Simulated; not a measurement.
# ZnAg: enthalpy against pressure

ZnAg, Pm-3m, a = 3.182 Å. The structure is a Materials Project entry; whether it is the stable form wasn't checked. The program: PBE, PAW, 420 eV, Γ-centred 14×14×14 mesh on 2 atoms, Gaussian smearing 0.10 eV; no spin polarisation. Cell and atoms are relaxed at each pressure, and no other structure is tried, so the rows at high pressure may lie past a change of phase. y is the enthalpy over the state at zero pressure; there V0 = 16.111 Å³/atom. The pressures are the targets, met within 0.07 GPa.

| P (GPa) | y (eV/atom) |
| --- | --- |
| -1.0 | -0.1011 |
| 0.0 | 0.0000 |
| 1.0 | 0.1000 |
| 4.0 | 0.3942 |
| 12.0 | 1.1441 |
| 25.0 | 2.2852 |
| 50.0 | ? |
| 90.0 | 7.2324 |

**Question.** Fit y = c1 P + c2 P² + c3 P³ to the other rows, say what c1 and c2 mean, and predict the missing value.

**Answer.** Least squares on the rows shown. y = 0.099700 P − 0.00037716 P² + 1.8031×10⁻⁶ P³. Since dH/dP = V, c1 is V0: 0.099700 eV/GPa × 160.2 = 15.972 Å³ against 16.111; c2 = −V0/(2B0) gives B0 = 132 GPa, where a Birch–Murnaghan fit to the volumes of the same runs (not shown) gives 93 GPa: a cubic over this range folds the higher terms into c2. Above P = −c2/(3 c3) = 70 GPa the cubic's slope, the volume, would rise with pressure, so the form fails there. At P = 50.0 the fit asked for gives 4.2675 eV/atom. The run gave 4.3035 eV/atom, so the fit is 0.0360 eV/atom too low, 0.49 % of the span of the series, against an rms of 0.0009 eV/atom on the fitted rows. With a term in P⁴ added, a fit to the same known rows predicts 4.3421 eV/atom, which misses by about as much or more on the other side: the known rows don't fix the higher terms.

Run times: 8 of the runs behind this (inputs of 2 atoms) took 10 to 35 s of wall time each (median 17 s), on one thread (processor not recorded). For example: PBE cell relaxation, 35 s. The program was a development build.
